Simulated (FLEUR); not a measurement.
# CsO2 (I4/mmm) in FLEUR: convergence with Kmax

Aim: find how far Kmax must go before the results for CsO2 settle, at PBE. This setting moves, with any that are tied to it; all else stays.

All numbers are computed with FLEUR MaX-R8.1 (later development tree); they aren't measurements. Logs are shortened: lines on timing, memory, paths and dates and some standing lists are left out, and cuts for length are marked.

## 1. The structure

It takes space group I4/mmm (No. 139, tetragonal). Conventional cell: a = 4.477 Å, b = 4.477 Å, c = 7.350 Å, α = 90.00°, β = 90.00°, γ = 90.00°. Cs (site symmetry 4/mmm) has 10 O at 3.08 to 3.22 Å as nearest neighbours. O (site symmetry 4mm) has 1 O at 1.19 Å as nearest neighbours.

## 2. With Kmax 2.6

The input, inp.xml:

```xml
<?xml version="1.0" encoding="UTF-8" standalone="no"?>
<fleurInput fleurInputVersion="0.39">
   <comment>
      CsO2                                                                                                
   </comment>
   <calculationSetup>
      <cutoffs Kmax="2.6" Gmax="20.4" GmaxXC="20.4" numbands="0"/>
      <scfLoop itmax="60" minDistance="0.00001" maxIterBroyd="15" imix="Anderson" alpha="0.05" precondParam="0.0" spinf="2.0" sdNocoIR="T"/>
      <coreElectrons ctail="T" frcor="F" kcrel="0" coretail_lmax="0"/>
      <xcFunctional name="pbe" relativisticCorrections="F"/>
      <magnetism jspins="1"/>
      <soc l_soc="F" theta="0.0" phi="0.0" spav="F"/>
      <expertModes spex="0" secvar="F"/>
      <geometryOptimization l_f="T" forcealpha="1.0" forcemix="BFGS" epsdisp="0.0005" epsforce="0.0002"/>
      <ldaU l_linMix="F" mixParam="0.05" spinf="1.0"/>
   </calculationSetup>
   <cell>
      <bzIntegration valenceElectrons="31.0" mode="hist" fermiSmearingEnergy="0.00183747">
         <kPointListSelection listName="default-1"/>
         <!-- k-points included here -->
         <xi:include xmlns:xi="http://www.w3.org/2001/XInclude" href="kpts.xml"> </xi:include>
      </bzIntegration>
      <!-- symmetry operations included here -->
      <xi:include xmlns:xi="http://www.w3.org/2001/XInclude" href="sym.xml"> </xi:include>
      <bulkLattice scale="1.0">
         <bravaisMatrix>
            <row-1>   -4.2301519299171000     4.2301519299171000     6.9447435079049988</row-1>
            <row-2>    4.2301519299171000    -4.2301519299171000     6.9447435079049988</row-2>
            <row-3>    4.2301519299171000     4.2301519299171000    -6.9447435079049988</row-3>
         </bravaisMatrix>
      </bulkLattice>
   </cell>
   <atomSpecies>
      <species name="Cesium (Cs)" element="Cs" atomicNumber="55">
         <mtSphere radius="2.66" gridPoints="879" logIncrement="0.015"/>
         <atomicCutoffs lmax="11" lnonsphr="8"/>
         <electronConfig flipSpins="F">
            <coreConfig>(1s1/2) (2s1/2) (2p1/2) (2p3/2) (3s1/2) (3p1/2) (3p3/2) (4s1/2) (3d3/2) (3d5/2) (4p1/2) (4p3/2)</coreConfig>
            <valenceConfig>(5s1/2) (4d3/2) (4d5/2) (5p1/2) (5p3/2) (6s1/2)</valenceConfig>
            <stateOccupation state="(6s1/2)" spinUp="0.500000" spinDown="0.500000"/>
         </electronConfig>
         <energyParameters s="6" p="5" d="4" f="4"/>
         <lo type="SCLO" l="0" n="5" eDeriv="0"/>
         <lo type="HELO" l="1" n="6" eDeriv="0"/>
         <lo type="HELO" l="1" n="6" eDeriv="1"/>
         <lo type="HELO" l="2" n="5" eDeriv="0"/>
         <lo type="HELO" l="2" n="5" eDeriv="1"/>
         <lo type="SCLO" l="3" n="4" eDeriv="2"/>
      </species>
      <species name="Oxygen (O)" element="O" atomicNumber="8">
         <mtSphere radius="1.03" gridPoints="345" logIncrement="0.03"/>
         <atomicCutoffs lmax="8" lnonsphr="6"/>
         <electronConfig flipSpins="F">
            <coreConfig>(1s1/2)</coreConfig>
            <valenceConfig>(2s1/2) (2p1/2) (2p3/2)</valenceConfig>
            <stateOccupation state="(2p1/2)" spinUp="0.666667" spinDown="0.666667"/>
            <stateOccupation state="(2p3/2)" spinUp="1.333333" spinDown="1.333333"/>
         </electronConfig>
         <energyParameters s="2" p="2" d="3" f="4"/>
         <lo type="SCLO" l="0" n="2" eDeriv="2"/>
         <lo type="SCLO" l="1" n="2" eDeriv="2"/>
         <lo type="SCLO" l="2" n="3" eDeriv="2"/>
      </species>
   </atomSpecies>
   <atomGroups>
      <atomGroup species="Cesium (Cs)">
         <relPos label="                   1">.0000000000 .0000000000 .0000000000</relPos>
         <force calculate="T" relaxXYZ="TTT"/>
      </atomGroup>
      <atomGroup species="Oxygen (O)">
         <relPos label="                   2">-.4189000000 -.4189000000 .0000000000</relPos>
         <relPos label="                   3">.4189000000 .4189000000 .0000000000</relPos>
         <force calculate="T" relaxXYZ="TTT"/>
      </atomGroup>
   </atomGroups>
   <output dos="F" band="F" slice="F">
      <checks vchk="F" cdinf="F"/>
      <bandDOS minEnergy="-.5*Htr" maxEnergy="0.5*Htr" sigma="0.015" storeEVData="T"/>
      <vacuumDOS vacdos="F" integ="F" star="F" nstars="0" locx1="0.0" locy1="0.0" locx2="0.0" locy2="0.0" nstm="0" tworkf="0.0"/>
      <unfoldingBand unfoldBand="F" supercellX="1" supercellY="1" supercellZ="1"/>
      <plotting iplot="0" polar="F">
         <plot TwoD="T" vec1="  1.0  0.0  0.0" vec2="  0.0  1.0  0.0" vec3="  0.0  0.0  1.0" zero="  0.0  0.0  0.0" file="plot"/>
      </plotting>
      <chargeDensitySlicing numkpt="0" minEigenval="0.0" maxEigenval="0.0" nnne="0" pallst="F"/>
      <specialOutput eonly="F"/>
      <moessbauerParams electricFieldGradient="T" isomerShift="T" coreHyperfine="T" valenceHyperfine="T"/>
      <magneticCircularDichroism mcd="F" energyLo="-10.0" energyUp="0.0"/>
   </output>
  <!-- We include the file relax.xml here to enable relaxations (see documentation) -->
  <xi:include xmlns:xi="http://www.w3.org/2001/XInclude" href="relax.xml"> <xi:fallback/> </xi:include>
</fleurInput>
```

The input, crystal.txt:

```
CsO2
&input cartesian=F /
-2.2385000000  2.2385000000  3.6750000000
2.2385000000  -2.2385000000  3.6750000000
2.2385000000  2.2385000000  -3.6750000000
1.8897261246
1.0 1.0 1.0

3
55 0.0000000000  0.0000000000  0.0000000000
8 0.5811000000  0.5811000000  0.0000000000
8 0.4189000000  0.4189000000  0.0000000000

&kpt div1=6 div2=6 div3=6 gamma=T /
```

Potentials or basis: all-electron, FLAPW.

On the command line:

```bash
$ inpgen -f crystal.txt -profile fastHighL
$ # inp.xml edited to the form shown
$ fleur_MPI
```

Log:

```text
Welcome to FLEUR        (www.flapw.de)
      MaX-Release 8.1          (www.max-centre.eu)

 ========== k-point set info ==========
 Selected k-point list: default-1
 k-point list type: mesh
 6 x 6 x 6
 Number of k points: 30

 ------------Calculation Setup---------------------------
 Number of MPI-tasks      :            1
 Number of PE/node        :            1
 Number of OMP-threads    :            1
 Most efficient MPI parallelization for:
           1           2           3           5           6          10          15          30
 Additional eigenvalue parallelization possible
 Number of basis functions:          280
 Approximate size of matrices (H+S) per k-point:         0.001 GB
 --------------------------------------------------------
 Iteration:     1   Distance:      41.10424588 me/bohr^3
 Iteration:     2   Distance:      36.77618773 me/bohr^3
 Iteration:     3   Distance:      14.00325784 me/bohr^3
 Iteration:     4   Distance:      12.39194572 me/bohr^3
 Iteration:     5   Distance:       3.00673315 me/bohr^3
 Iteration:     6   Distance:       3.26815914 me/bohr^3
 Iteration:     7   Distance:       0.57582003 me/bohr^3
 Iteration:     8   Distance:       0.53597647 me/bohr^3
 Iteration:     9   Distance:       0.10916228 me/bohr^3
 Iteration:    10   Distance:       0.08648266 me/bohr^3
 Iteration:    11   Distance:       0.01572589 me/bohr^3
 Iteration:    12   Distance:       0.00137778 me/bohr^3
 Iteration:    13   Distance:       0.00108671 me/bohr^3
 Iteration:    14   Distance:       0.00010577 me/bohr^3
 Iteration:    15   Distance:       0.00012421 me/bohr^3
 Iteration:    16   Distance:       0.00011165 me/bohr^3
 Iteration:    17   Distance:       0.00004532 me/bohr^3
 Iteration:    18   Distance:       0.00000750 me/bohr^3
 Reset of history

 ********************************************************************
 Run finished successfully
 Stop message:
   Structural relaxation: new displacements generated
 ********************************************************************
```

Wall time 2.1 min (1 thread of AMD EPYC 7R43 (Zen 3), shared host); peak memory 0.13 GiB.

Results:

```yaml
Free_energy: -216004.2062 eV
Largest_force: 47.195 eV/Å
Band_gap_on_the_k_mesh: none (metal or under the smearing width)
Valence_electrons_inside_the_program's_atomic_spheres: Cs 16.77; O 2.15 (radii Cs 2.66, O 1.03 bohr)
```

## 3. With Kmax 3

Edit inp.xml of step 2 so:

```diff
@@ -6,3 +6,3 @@
    <calculationSetup>
-      <cutoffs Kmax="2.6" Gmax="20.4" GmaxXC="20.4" numbands="0"/>
+      <cutoffs Kmax="3.0" Gmax="20.4" GmaxXC="20.4" numbands="0"/>
       <scfLoop itmax="60" minDistance="0.00001" maxIterBroyd="15" imix="Anderson" alpha="0.05" precondParam="0.0" spinf="2.0" sdNocoIR="T"/>
```

crystal.txt is that of step 2.

Potentials or basis: all-electron, FLAPW.

On the command line:

```bash
$ inpgen -f crystal.txt -profile fastHighL
$ # inp.xml edited to the form shown
$ fleur_MPI
```

Wall time 1.9 min (1 thread of AMD EPYC 7R43 (Zen 3), shared host); peak memory 0.13 GiB.

What came out:

| Property | Result |
| --- | --- |
| Free energy | -216034.0711 eV |
| Largest force | 19.741 eV/Å |
| Band gap on the k mesh | none (metal or under the smearing width) |
| Valence electrons inside the program's atomic spheres | Cs 16.75; O 2.39 (radii Cs 2.66, O 1.03 bohr) |

## 4. With Kmax 3.4

Edit inp.xml of step 3 so:

```diff
@@ -6,3 +6,3 @@
    <calculationSetup>
-      <cutoffs Kmax="3.0" Gmax="20.4" GmaxXC="20.4" numbands="0"/>
+      <cutoffs Kmax="3.4" Gmax="20.4" GmaxXC="20.4" numbands="0"/>
       <scfLoop itmax="60" minDistance="0.00001" maxIterBroyd="15" imix="Anderson" alpha="0.05" precondParam="0.0" spinf="2.0" sdNocoIR="T"/>
```

crystal.txt is that of step 3.

On the command line:

```bash
$ inpgen -f crystal.txt -profile fastHighL
$ # inp.xml edited to the form shown
$ fleur_MPI
```

It took 2.5 min on 1 thread of AMD EPYC 7R43 (Zen 3), shared host; peak memory 0.13 GiB.

What came out:

```
Free energy                                           : -216052.1053 eV
Largest force                                         : 9.040 eV/Å
Band gap on the k mesh                                : none (metal or under the smearing width)
Valence electrons inside the program's atomic spheres : Cs 16.75; O 2.57 (radii Cs 2.66, O 1.03 bohr)
```

## 5. With Kmax 3.8

Edit inp.xml of step 4 so:

```diff
@@ -6,3 +6,3 @@
    <calculationSetup>
-      <cutoffs Kmax="3.4" Gmax="20.4" GmaxXC="20.4" numbands="0"/>
+      <cutoffs Kmax="3.8" Gmax="20.4" GmaxXC="20.4" numbands="0"/>
       <scfLoop itmax="60" minDistance="0.00001" maxIterBroyd="15" imix="Anderson" alpha="0.05" precondParam="0.0" spinf="2.0" sdNocoIR="T"/>
```

crystal.txt is that of step 4.

On the command line:

```bash
$ inpgen -f crystal.txt -profile fastHighL
$ # inp.xml edited to the form shown
$ fleur_MPI
```

Run time: 2.9 min. Hardware: 1 thread of AMD EPYC 7R43 (Zen 3), shared host; peak memory 0.13 GiB.

Results:

```
Free energy                                           : -216063.1622 eV
Largest force                                         : 7.285 eV/Å
Band gap on the k mesh                                : none (metal or under the smearing width)
Valence electrons inside the program's atomic spheres : Cs 16.75; O 2.71 (radii Cs 2.66, O 1.03 bohr)
```

## 6. With Kmax 4.2

Edit inp.xml of step 5 so:

```diff
@@ -6,3 +6,3 @@
    <calculationSetup>
-      <cutoffs Kmax="3.8" Gmax="20.4" GmaxXC="20.4" numbands="0"/>
+      <cutoffs Kmax="4.2" Gmax="20.4" GmaxXC="20.4" numbands="0"/>
       <scfLoop itmax="60" minDistance="0.00001" maxIterBroyd="15" imix="Anderson" alpha="0.05" precondParam="0.0" spinf="2.0" sdNocoIR="T"/>
```

crystal.txt is that of step 5.

Potentials or basis: all-electron, FLAPW.

On the command line:

```bash
$ inpgen -f crystal.txt -profile fastHighL
$ # inp.xml edited to the form shown
$ fleur_MPI
```

Wall time 3.3 min (1 thread of AMD EPYC 7R43 (Zen 3), shared host); peak memory 0.13 GiB.

Results:

```
Free energy                                           : -216069.8618 eV
Largest force                                         : 8.609 eV/Å
Band gap on the k mesh                                : none (metal or under the smearing width)
Valence electrons inside the program's atomic spheres : Cs 16.75; O 2.80 (radii Cs 2.66, O 1.03 bohr)
```

## 7. With Kmax 4.6

Edit inp.xml of step 6 so:

```diff
@@ -6,3 +6,3 @@
    <calculationSetup>
-      <cutoffs Kmax="4.2" Gmax="20.4" GmaxXC="20.4" numbands="0"/>
+      <cutoffs Kmax="4.6" Gmax="20.4" GmaxXC="20.4" numbands="0"/>
       <scfLoop itmax="60" minDistance="0.00001" maxIterBroyd="15" imix="Anderson" alpha="0.05" precondParam="0.0" spinf="2.0" sdNocoIR="T"/>
```

crystal.txt is that of step 6.

On the command line:

```bash
$ inpgen -f crystal.txt -profile fastHighL
$ # inp.xml edited to the form shown
$ fleur_MPI
```

Run time: 4.5 min. Hardware: 1 thread of AMD EPYC 7R43 (Zen 3), shared host; peak memory 0.15 GiB.

What came out:

```
Free energy                                           : -216073.8173 eV
Largest force                                         : 9.656 eV/Å
Band gap on the k mesh                                : none (metal or under the smearing width)
Valence electrons inside the program's atomic spheres : Cs 16.75; O 2.86 (radii Cs 2.66, O 1.03 bohr)
```

## 8. With Kmax 5

Edit inp.xml of step 7 so:

```diff
@@ -6,3 +6,3 @@
    <calculationSetup>
-      <cutoffs Kmax="4.6" Gmax="20.4" GmaxXC="20.4" numbands="0"/>
+      <cutoffs Kmax="5.0" Gmax="20.4" GmaxXC="20.4" numbands="0"/>
       <scfLoop itmax="60" minDistance="0.00001" maxIterBroyd="15" imix="Anderson" alpha="0.05" precondParam="0.0" spinf="2.0" sdNocoIR="T"/>
```

crystal.txt is that of step 7.

On the command line:

```bash
$ inpgen -f crystal.txt -profile fastHighL
$ # inp.xml edited to the form shown
$ fleur_MPI
```

Run time: 6.7 min. Hardware: 1 thread of AMD EPYC 7R43 (Zen 3), shared host; peak memory 0.13 GiB.

What came out:

```yaml
Free_energy: -216075.9720 eV
Largest_force: 9.885 eV/Å
Band_gap_on_the_k_mesh: none (metal or under the smearing width)
Valence_electrons_inside_the_program's_atomic_spheres: Cs 16.75; O 2.90 (radii Cs 2.66, O 1.03 bohr)
```

## 9. With Kmax 5.5

Edit inp.xml of step 8 so:

```diff
@@ -6,3 +6,3 @@
    <calculationSetup>
-      <cutoffs Kmax="5.0" Gmax="20.4" GmaxXC="20.4" numbands="0"/>
+      <cutoffs Kmax="5.5" Gmax="20.4" GmaxXC="20.4" numbands="0"/>
       <scfLoop itmax="60" minDistance="0.00001" maxIterBroyd="15" imix="Anderson" alpha="0.05" precondParam="0.0" spinf="2.0" sdNocoIR="T"/>
```

crystal.txt is that of step 8.

Potentials or basis: all-electron, FLAPW.

On the command line:

```bash
$ inpgen -f crystal.txt -profile fastHighL
$ # inp.xml edited to the form shown
$ fleur_MPI
```

It took 10 min on 1 thread of AMD EPYC 7R43 (Zen 3), shared host; peak memory 0.16 GiB.

What came out:

* Free energy: -216077.2731 eV
* Largest force: 9.687 eV/Å
* Band gap on the k mesh: none (metal or under the smearing width)
* Valence electrons inside the program's atomic spheres: Cs 16.75; O 2.92 (radii Cs 2.66, O 1.03 bohr)

## 10. Summary

```csv
Kmax,"energy less the tightest run, at zero smearing (meV/atom)",largest force (eV/Å),SCF cycles,CPU time (s),peak memory (GiB)
2.6,24347.50,47.195,19,120,0.13
3,14397.39,19.741,18,110,0.13
3.4,8388.03,9.040,19,150,0.13
3.8,4702.34,7.285,19,170,0.13
4.2,2469.73,8.609,18,200,0.13
4.6,1151.26,9.656,19,270,0.15
5,433.38,9.885,19,400,0.13
5.5,0.00,9.687,19,620,0.16
```

Not settled before the last step: the energy (to 1 meV/atom), the largest force (to 0.005 eV/Å). The tightest run that finished is the yardstick and may itself not be fully converged.

Caveats: the plane-wave cutoff is short for the small spheres of the light atoms, so energies, forces and moduli aren't converged; the cutoff is high for the widest sphere, where the basis turns nearly dependent and energies can drift low; an odd number of electrons without spin polarisation forces a metal; a magnetic or distorted state may lie lower.
